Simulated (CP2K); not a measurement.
**C: equation of state with PBE**

C:

```
CELL_PARAMETERS angstrom
8.40413 0.00000 0.00000
8.04222 2.43968 0.00000
8.04222 1.19300 2.12810
ATOMIC_POSITIONS crystal
C 0.08717 0.08717 0.08717
C 0.75385 0.75385 0.75385
C 0.24615 0.24615 0.24615
C 0.91283 0.91283 0.91283
```

This isn't the form of C at room conditions, which is graphite.

| Item | Value |
| --- | --- |
| Program | CP2K 2026.2 |
| Task | equation of state |
| Functional | PBE |
| Potentials or basis | POTENTIAL_UZH C GTH-PBE-q4; TZVP-MOLOPT-PBE-GTH basis |
| Density cutoff | 6123 eV |
| k mesh | 12 × 12 × 12 |
| Occupations | fermi-dirac, width 0.05 eV |
| Spin | no spin polarisation |
| SCF solver | diagonalisation with k points |
| Quickstep method | GPW |
| EPS_DEFAULT | 1.0E-10 |
| EPS_SCF | 1.0E-6 |
| MAX_SCF | 100 |
| SCF_GUESS | ATOMIC |
| k points reduced by the point group | yes |
| Mesh centred on Gamma | yes |
| CHOLESKY | OFF |
| EPS_EIGVAL | 1.0E-7 |
| MIXING METHOD | BROYDEN_MIXING |
| MIXING ALPHA | 0.4 |
| NBUFFER | 8 |
| NGRIDS | 5 |
| Basis sets | C TZVP-MOLOPT-PBE-GTH-q4 |
| Potentials | C GTH-PBE-q4 of POTENTIAL_UZH |
| ADDED_MOS | [14] |
| REL_CUTOFF (Ry) | 60 Ry |
| MIXING BETA (1/bohr) | 1.5 1/bohr |
| CUTOFF of the grids | 450 Ry |

The equilibrium volume is 10.96 Å³/atom. The bulk modulus at fixed shape and positions is 221 GPa and the pressure derivative of the bulk modulus is 3.6.

Energy against volume, from the lowest point:
| volume (Å³/atom) | energy (meV/atom) |
| --- | --- |
| 10.254 | 34.14 |
| 10.472 | 15.64 |
| 10.690 | 4.48 |
| 10.908 | 0.00 |
| 11.126 | 1.63 |
| 11.345 | 8.84 |
| 11.563 | 21.15 |

All runs of the series together: 27 min on 1 thread of Arm Neoverse V1, on a shared host.

Caveat: the cell was scaled at fixed shape and fractional positions, which overstates the stiffness of a crystal with free parameters, most of all of layers and chains; the basis of atomic orbitals isn't converged, which shifts pressures, moduli and gaps.
